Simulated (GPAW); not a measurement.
The system is AlRh.

```xyz
2
Lattice="2.9773 0.0000 0.0000 0.0000 2.9773 0.0000 0.0000 0.0000 2.9773" Properties=species:S:1:pos:R:3 pbc="T T T"
Rh    1.4887    1.4887    1.4887
Al    0.0000    0.0000    0.0000
```

The cell comes from a database or a generator and needn't be the stable form of this composition.

Base run:

* Program: GPAW 26.7.0
* Functional: PBEsol
* Potentials or basis: PAW data sets generated in the run's folder for this functional
* Cutoff: 600 eV
* Basis: pw
* k mesh: 9 × 9 × 9
* Occupations: fermi-dirac, width 0.05 eV
* Spin: no spin polarisation

Its results: pressure 0.7 GPa.

**Question.** The run is repeated on the same cell with these changes: functional from PBEsol to LDA; potentials or basis from PAW data sets generated in the run's folder for this functional to the program's PAW data sets (release 1.2.1) made for this functional. What comes out?

**Answer.** Pressure -4.5 GPa.

Not every run made on this cell is shown here.

Wall times with 2 atoms in the input: LDA band structure, 35 s; PBEsol band structure, 39 s. They ran on one thread of Arm Neoverse V1. Each time covers all that its run computed. The hosts were shared, so the times are rough.
